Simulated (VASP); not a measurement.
Crystal: Nb4GaSe8.

```
Nb Ga Se
1.0
     0.00000    5.21000    5.21000
     5.21000    0.00000    5.21000
     5.21000    5.21000    0.00000
Nb Ga Se
4 1 8
Direct
  0.39690 0.39690 0.39690
  0.80930 0.39690 0.39690
  0.39690 0.39690 0.80930
  0.39690 0.80930 0.39690
  0.00000 0.00000 0.00000
  0.63570 0.63570 0.63570
  0.09290 0.63570 0.63570
  0.63570 0.63570 0.09290
  0.63570 0.09290 0.63570
  0.13440 0.13440 0.13440
  0.59680 0.13440 0.13440
  0.13440 0.13440 0.59680
  0.13440 0.59680 0.13440
```

* Program: VASP 6.6.1
* Task: relaxation of cell and atoms
* Functional: LDA
* Potentials or basis: VASP PAW LDA potentials, release 64 (Nb_sv, Ga_d, Se)
* Cutoff: 600 eV
* k mesh: 6 × 6 × 6
* Occupations: methfessel-paxton, width 0.1 eV
* Spin: no spin polarisation

At the start: pressure -3.8 GPa; volume 21.76 Å³/atom.

Problem. Where does the relaxation end?

Solution. Over 10 steps the energy falls by 9.9 meV/atom and the volume is 20.92 Å³/atom (-3.9 %); space group F-43m (No. 216, to 0.05 Å).

The path:
```tsv
step	energy change (eV)	largest force (eV/Å)	pressure (GPa)	volume (Å³)
1	0.0000	0.3547	-3.78	282.84
2	0.1359	1.3108	6.08	262.35
3	-0.1126	0.2640	-0.19	274.33
4	-0.1126	0.2778	-0.11	274.16
5	-0.1266	0.1221	-0.01	272.62
6	-0.1273	0.0974	0.03	272.16
7	-0.1291	0.0361	-0.07	272.15
8	-0.1292	0.0180	-0.10	272.14
9	-0.1290	0.0305	0.14	271.62
10	-0.1292	0.0016	-0.01	271.94
```

Final structure:
```cif
data_structure
_symmetry_space_group_name_H-M 'P 1'
_symmetry_Int_Tables_number 1
_cell_length_a 7.2722
_cell_length_b 7.2722
_cell_length_c 7.2722
_cell_angle_alpha 60.000
_cell_angle_beta 60.000
_cell_angle_gamma 60.000
_cell_volume 271.94
loop_
_atom_site_label
_atom_site_type_symbol
_atom_site_fract_x
_atom_site_fract_y
_atom_site_fract_z
_atom_site_occupancy
Nb1 Nb 0.39676 0.39676 0.39676 1
Nb2 Nb 0.80971 0.39676 0.39676 1
Nb3 Nb 0.39676 0.39676 0.80971 1
Nb4 Nb 0.39676 0.80971 0.39676 1
Ga1 Ga 0.00000 0.00000 0.00000 1
Se1 Se 0.63646 0.63646 0.63646 1
Se2 Se 0.09061 0.63646 0.63646 1
Se3 Se 0.63646 0.63646 0.09061 1
Se4 Se 0.63646 0.09061 0.63646 1
Se5 Se 0.13515 0.13515 0.13515 1
Se6 Se 0.59455 0.13515 0.13515 1
Se7 Se 0.13515 0.13515 0.59455 1
Se8 Se 0.13515 0.59455 0.13515 1
```

The LDA cell relaxation behind this (13 atoms in its input) needed 25 min of wall time on 4 MPI ranks of Intel Xeon Platinum 8488C (Sapphire Rapids). Command: `mpirun -np 4 vasp_std > vasp.out`. The host was shared, so the time is rough.
